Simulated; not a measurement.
NbRh: do energies and stresses tell the same story?

Level of theory: DFT PBEsol, scalar-relativistic, plane waves, PAW.

Cutoff 420 eV; k points 14×14×12 on the computed 2-atom cell (Γ-centred); Gaussian smearing, width 0.10 eV; no spin polarisation.

Relaxed cell: P4/mmm, a = 2.827 Å, b = 2.827 Å, c = 3.834 Å, α = 90.00°, β = 90.00°, γ = 90.00°, 2 atoms in the primitive cell. Whether it is the stable form of this composition wasn't checked.

Energies at zero smearing and pressures from the stress tensor, at volumes with shape and atoms relaxed:
| V (Å³/atom) | E − E(first) (meV/atom) | P (GPa) |
| --- | --- | --- |
| 13.487 | 0.00 | 40.86 |
| 13.947 | -98.24 | 28.02 |
| 14.406 | -162.45 | 17.12 |
| 14.866 | -197.75 | 7.86 |
| 15.326 | -208.55 | -0.01 |
| 15.786 | -198.57 | -6.70 |
| 16.245 | -170.88 | -12.40 |
| 16.859 | -110.90 | -18.68 |

Q: Check P = −dE/dV between neighbouring volumes, and get the bulk modulus from the pressures alone.

A: With 1 eV/Å³ = 160.2 GPa:
```json
{"middle V (Å³/atom)": "13.717", "−ΔE/ΔV (GPa)": "34.234", "mean P (GPa)": "34.443"}
{"middle V (Å³/atom)": "14.176", "−ΔE/ΔV (GPa)": "22.375", "mean P (GPa)": "22.572"}
{"middle V (Å³/atom)": "14.636", "−ΔE/ΔV (GPa)": "12.301", "mean P (GPa)": "12.489"}
{"middle V (Å³/atom)": "15.096", "−ΔE/ΔV (GPa)": "3.764", "mean P (GPa)": "3.925"}
{"middle V (Å³/atom)": "15.556", "−ΔE/ΔV (GPa)": "-3.478", "mean P (GPa)": "-3.354"}
{"middle V (Å³/atom)": "16.016", "−ΔE/ΔV (GPa)": "-9.650", "mean P (GPa)": "-9.547"}
{"middle V (Å³/atom)": "16.552", "−ΔE/ΔV (GPa)": "-15.676", "mean P (GPa)": "-15.538"}
```

The two differ by 0.21 GPa at most. The mean of two end pressures misses the average over a step by about ΔV² P″/12, up to 0.17 GPa here; with that taken off 0.06 GPa remains. The stress is the derivative of the free energy, not of the energy at zero smearing, and with free energies 0.00 GPa remains. Around V = 15.326 Å³/atom, the two neighbours give B = −V ΔP/ΔV = 15.326 × 14.56 / 0.920 = 242.6 GPa, against B0 = 241.5 GPa from the Birch–Murnaghan fit of the energies.

Wall-clock times with 2 atoms in the input, where recorded: PBEsol single point, 34 s; PBEsol fixed-volume relaxation (7 runs), 32 to 39 s each; PBEsol cell relaxation, 46 s. They ran on one thread of Arm Neoverse V1. Launch command of the longest: `dft run input.yaml --threads 1 --pin off --max-ram 3072MiB --backend cpu --events-out ev --progress --plain --runs-dir out`. This isn't a like-for-like benchmark. The hosts were shared, and the program was a development build.
